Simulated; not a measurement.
# LDA, PBE, PBEsol and r²SCAN on Li

```xyz
1
Lattice="-1.7500 1.7500 1.7500 1.7500 -1.7500 1.7500 1.7500 1.7500 -1.7500" Properties=species:S:1:pos:R:3 pbc="T T T"
Li    0.0000    0.0000    0.0000
```

Structure: COD 9011628, as refined from experiment and not relaxed.

One fixed cell is solved with several functionals by LAPW (all electrons), scalar-relativistically. A positive pressure means that the functional wants a larger cell.

Numerical set-up: a Γ-centred 15×15×15 k mesh, Fermi–Dirac smearing of 0.08 eV, basis error target 0.25 meV/atom, no spin polarisation.

```tsv
setting	P (GPa)	lowest level at Γ above −25 eV, from the valence-band top or, without a gap, the Fermi level (eV)
PBE	-0.70	-3.52
LDA	?	-3.47
PBEsol	-0.71	-3.52
r²SCAN	-0.24	?
```

Problem. Give the missing entry: row "r²SCAN", column "lowest level at Γ above −25 eV, from the valence-band top or, without a gap, the Fermi level (eV)".

Solution. -3.88.

Problem. Give the missing entry: row "LDA", column "P (GPa)".

Solution. -1.47.

Timing: 4 timed runs behind this needed 2.3 to 4.4 s of wall time each, on one thread of Intel Xeon Platinum 8488C (Sapphire Rapids), where recorded. Some hosts were shared, so the times are rough. The program was a development build.
